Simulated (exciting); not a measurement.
# CdTe (F-43m) in exciting: equation of state, part 2 of 2

exciting (release sodium). The steps go on from the part before.

### Step 3. Equation of state, PBE, 31.60 Å³/atom (volume scaled by 0.96)

Input file input.xml:

```xml
<input>
  <title>CdTe</title>
  <structure speciespath="./" tshift="false">
    <crystal scale="1">
      <basevect>0.000000000000 5.974716624521 5.974716624521</basevect>
      <basevect>5.974716624521 0.000000000000 5.974716624521</basevect>
      <basevect>5.974716624521 5.974716624521 0.000000000000</basevect>
    </crystal>
    <species speciesfile="Te.xml" rmt="2.3">
      <atom coord="0.750000000000 0.750000000000 0.750000000000"/>
    </species>
    <species speciesfile="Cd.xml" rmt="2.3">
      <atom coord="0.000000000000 0.000000000000 0.000000000000"/>
    </species>
  </structure>
  <groundstate do="fromscratch" ngridk="7 7 7" rgkmax="9" gmaxvr="14" lmaxapw="10" lmaxmat="10" lmaxvr="8" xctype="GGA_PBE" stype="Fermi Dirac" swidth="0.00183747" nempty="10" ValenceRelativity="iora*" epsengy="1e-05" epspot="1e-05" maxscl="60" outputlevel="normal"/>
</input>
```

Potentials or basis: all-electron LAPW+lo, shipped species files, valence relativity iora*.

Command:

```
OMP_NUM_THREADS=1 exciting_smp
```

The run converged. Its results:

```
Free energy                                       : -337229.5849 eV
Band gap on the k mesh                            : 0.99 eV, direct
All electrons inside the program's atomic spheres : Te 49.10; Cd 46.03 (radii Te 2.3, Cd 2.3 bohr)
```

Caveat: spin-orbit coupling is left out, which moves the levels of the heavy elements.

### Step 4. Equation of state, PBE, 32.26 Å³/atom (volume scaled by 0.98)

Changes to input.xml since step 3:

```diff
@@ -4,5 +4,5 @@
     <crystal scale="1">
-      <basevect>0.000000000000 5.974716624521 5.974716624521</basevect>
-      <basevect>5.974716624521 0.000000000000 5.974716624521</basevect>
-      <basevect>5.974716624521 5.974716624521 0.000000000000</basevect>
+      <basevect>0.000000000000 6.015922868953 6.015922868953</basevect>
+      <basevect>6.015922868953 0.000000000000 6.015922868953</basevect>
+      <basevect>6.015922868953 6.015922868953 0.000000000000</basevect>
     </crystal>
```

Command:

```
OMP_NUM_THREADS=1 exciting_smp
```

The run converged. Its results:

| Quantity | Value |
| --- | --- |
| Free energy | -337229.6351 eV |
| Band gap on the k mesh | 0.93 eV, direct |
| All electrons inside the program's atomic spheres | Te 49.09; Cd 46.02 (radii Te 2.3, Cd 2.3 bohr) |

Caveat: spin-orbit coupling is left out, which moves the levels of the heavy elements.

### Step 5. Equation of state, PBE, 32.92 Å³/atom

Changes to input.xml since step 4:

```diff
@@ -4,5 +4,5 @@
     <crystal scale="1">
-      <basevect>0.000000000000 6.015922868953 6.015922868953</basevect>
-      <basevect>6.015922868953 0.000000000000 6.015922868953</basevect>
-      <basevect>6.015922868953 6.015922868953 0.000000000000</basevect>
+      <basevect>0.000000000000 6.056572229426 6.056572229426</basevect>
+      <basevect>6.056572229426 0.000000000000 6.056572229426</basevect>
+      <basevect>6.056572229426 6.056572229426 0.000000000000</basevect>
     </crystal>
```

Potentials or basis: all-electron LAPW+lo, shipped species files, valence relativity iora*.

Command:

```
OMP_NUM_THREADS=1 exciting_smp
```

INFO.OUT:

```text
================================================================================
EXCITING SODIUM started
All units are atomic (Hartree, Bohr, etc.)
================================================================================

********************************************************************************
* Ground-state run starting from atomic densities                              *
********************************************************************************

++++++++++++++++++++++++++++++++++++++++++++++++++++++++++++++++++++++++++++++++
+ Starting initialization                                                      +
++++++++++++++++++++++++++++++++++++++++++++++++++++++++++++++++++++++++++++++++

 Lattice vectors (cartesian) :
      0.0000000000      6.0565722294      6.0565722294
      6.0565722294      0.0000000000      6.0565722294
      6.0565722294      6.0565722294      0.0000000000

[... 451 lines left out ...]

++++++++++++++++++++++++++++++++++++++++++++++++++++++++++++++++++++++++++++++++
| Convergency criteria checked for the last 2 iterations                       +
| Convergence targets achieved. Performing final SCF iteration                 +
++++++++++++++++++++++++++++++++++++++++++++++++++++++++++++++++++++++++++++++++
 Total energy                               :    -12392.96197642
 _______________________________________________________________
 Fermi energy                               :         0.15900371
 Kinetic energy                             :     13055.07383333
 Coulomb energy                             :    -25117.07218612
 Exchange energy                            :      -325.57897754
 Correlation energy                         :        -5.38464609

 DOS at Fermi energy (states/Ha/cell)       :         0.00200574

 Electron charges :
     core                                   :        66.00000000
     core leakage                           :         0.00331742
     valence                                :        34.00000000
     interstitial                           :         4.91546525
     charge in muffin-tin spheres :
                  atom     1    Te          :        49.08058998
                  atom     2    Cd          :        46.00394476
     total charge in muffin-tins            :        95.08453475
     total charge                           :       100.00000000

++++++++++++++++++++++++++++++++++++++++++++++++++++++++++++++++++++++++++++++++
+ Self-consistent loop stopped                                                 +
++++++++++++++++++++++++++++++++++++++++++++++++++++++++++++++++++++++++++++++++
 STATE.OUT is written

********************************************************************************
* Groundstate module stopped                                                   *
********************************************************************************

================================================================================
| EXCITING SODIUM stopped                                                      =
================================================================================
```

Results:

| Property | Result |
| --- | --- |
| Free energy | -337229.6751 eV |
| Band gap on the k mesh | 0.87 eV, direct |
| All electrons inside the program's atomic spheres | Te 49.08; Cd 46.00 (radii Te 2.3, Cd 2.3 bohr) |

Caveat: spin-orbit coupling is left out, which moves the levels of the heavy elements.

### Step 6. Equation of state, PBE, 33.58 Å³/atom (volume scaled by 1.02)

Changes to input.xml since step 5:

```diff
@@ -4,5 +4,5 @@
     <crystal scale="1">
-      <basevect>0.000000000000 6.056572229426 6.056572229426</basevect>
-      <basevect>6.056572229426 0.000000000000 6.056572229426</basevect>
-      <basevect>6.056572229426 6.056572229426 0.000000000000</basevect>
+      <basevect>0.000000000000 6.096683148155 6.096683148155</basevect>
+      <basevect>6.096683148155 0.000000000000 6.096683148155</basevect>
+      <basevect>6.096683148155 6.096683148155 0.000000000000</basevect>
     </crystal>
```

Potentials or basis: all-electron LAPW+lo, shipped species files, valence relativity iora*.

Command:

```
OMP_NUM_THREADS=1 exciting_smp
```

The run converged. Its results:

```
Free energy                                       : -337229.7062 eV
Band gap on the k mesh                            : 0.81 eV, direct
All electrons inside the program's atomic spheres : Te 49.07; Cd 45.99 (radii Te 2.3, Cd 2.3 bohr)
```

Caveat: spin-orbit coupling is left out, which moves the levels of the heavy elements.

### Step 7. Equation of state, PBE, 34.24 Å³/atom (volume scaled by 1.04)

Changes to input.xml since step 6:

```diff
@@ -4,5 +4,5 @@
     <crystal scale="1">
-      <basevect>0.000000000000 6.096683148155 6.096683148155</basevect>
-      <basevect>6.096683148155 0.000000000000 6.096683148155</basevect>
-      <basevect>6.096683148155 6.096683148155 0.000000000000</basevect>
+      <basevect>0.000000000000 6.136273109076 6.136273109076</basevect>
+      <basevect>6.136273109076 0.000000000000 6.136273109076</basevect>
+      <basevect>6.136273109076 6.136273109076 0.000000000000</basevect>
     </crystal>
```

Command:

```
OMP_NUM_THREADS=1 exciting_smp
```

Results (log left out):

```yaml
Free_energy: -337229.7294 eV
Band_gap_on_the_k_mesh: 0.75 eV, direct
All_electrons_inside_the_program's_atomic_spheres: Te 49.06; Cd 45.98 (radii Te 2.3, Cd 2.3 bohr)
```

Caveat: spin-orbit coupling is left out, which moves the levels of the heavy elements.

### Step 8. Equation of state, PBE, 34.90 Å³/atom (volume scaled by 1.06)

Changes to input.xml since step 7:

```diff
@@ -4,5 +4,5 @@
     <crystal scale="1">
-      <basevect>0.000000000000 6.136273109076 6.136273109076</basevect>
-      <basevect>6.136273109076 0.000000000000 6.136273109076</basevect>
-      <basevect>6.136273109076 6.136273109076 0.000000000000</basevect>
+      <basevect>0.000000000000 6.175358705118 6.175358705118</basevect>
+      <basevect>6.175358705118 0.000000000000 6.175358705118</basevect>
+      <basevect>6.175358705118 6.175358705118 0.000000000000</basevect>
     </crystal>
```

Command:

```
OMP_NUM_THREADS=1 exciting_smp
```

Results (log left out):

* Free energy: -337229.7446 eV
* Band gap on the k mesh: 0.69 eV, direct
* All electrons inside the program's atomic spheres: Te 49.05; Cd 45.97 (radii Te 2.3, Cd 2.3 bohr)

Caveat: spin-orbit coupling is left out, which moves the levels of the heavy elements.

### Step 9. Equation of state, PBE

Potentials or basis: all-electron LAPW+lo, shipped species files, valence relativity iora*.

This step only gathers the single runs of the series.

Results:

| Quantity | Value |
| --- | --- |
| Equilibrium volume | outside the volumes run |

Energy against volume, from the lowest point:
| volume (Å³/atom) | energy (meV/atom) |
| --- | --- |
| 30.947 | 109.91 |
| 31.605 | 79.84 |
| 32.263 | 54.78 |
| 32.922 | 34.78 |
| 33.580 | 19.20 |
| 34.239 | 7.64 |
| 34.897 | 0.00 |

Caveat: the minimum lies near or beyond the end of the volumes run.
